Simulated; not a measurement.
## Notes on Sr$_{2}$TiO$_{4}$

```yaml
crystal:
  lattice:
    - [-1.92240, 1.92240, 6.23643]
    - [1.92240, -1.92240, 6.23643]
    - [1.92240, 1.92240, -6.23643]
  atoms:
    - { symbol: Sr, position: [0.35500, 0.35500, 0.00000] }
    - { symbol: Sr, position: [0.64500, 0.64500, 0.00000] }
    - { symbol: Ti, position: [0.00000, 0.00000, 0.00000] }
    - { symbol: O, position: [0.50000, 0.00000, 0.50000] }
    - { symbol: O, position: [0.00000, 0.50000, 0.50000] }
    - { symbol: O, position: [0.15200, 0.15200, 0.00000] }
    - { symbol: O, position: [0.84800, 0.84800, 0.00000] }
```

Method: r2SCAN, with U = 5.9 eV and J = 0.67 eV on Ti d (all-electron-ortho-atomic projectors), collinear spin; PAW, plane waves to 500 eV, 7×7×7 Γ-centred mesh, methfessel-paxton occupations (width 0.0838 eV), atoms fixed.

The state carries no moments; the state need not be the lowest.

Problem. Is there a gap, and of what kind?

Solution. The gap is 3.51 eV, indirect or between spins (the least direct gap found is 3.75 eV).

Problem. Where is the largest force?

Solution. The largest is on O7 (and as large on other atoms): 2.11 eV/Å, components (0.00, 0.00, -2.11). It makes 180° with the line to a nearest neighbour, Ti3 at 1.90 Å, pointing away from it.

Problem. How is the charge shared?

Solution. Bader charges in e: Sr +1.58, Ti +2.48, O -1.44 to -1.39. In the mean Ti gives up most and O takes most.

Problem. Is the cell too large or too small?

Solution. The pressure is 9.4 GPa (compression positive), so with the atoms held at these fractions the cell would first expand; the forces are large, so a full relaxation may end otherwise. The principal stresses 7.8, 7.8, 12.5 GPa differ, so its shape would change too.

Problem. What is the character of the valence top and the conduction bottom?

Solution. Within 0.7 eV of the edges, the states project mainly on O p (95 %) below the gap and on Ti d (91 %) above it.

Problem. Describe some of the short contacts.

Solution. Ti–O at 1.90 Å: least valence density 0.85 e/Å³ and ELF 0.23 there. Sr–O at 2.53 Å: least valence density 0.23 e/Å³ and ELF 0.08 there, a closed-shell (ionic or weak) contact. Both are smooth PAW fields, read partly inside the augmentation spheres.

Origin: a database entry at a rescaled volume. Caveats: the input typed no starting moments; forces this large suggest misplaced atoms in the database entry; atoms or cell far from equilibrium.

Run time: the run behind this (7 atoms in its input) took 5.1 min of wall time on one thread (processor not recorded). The program was a development build.
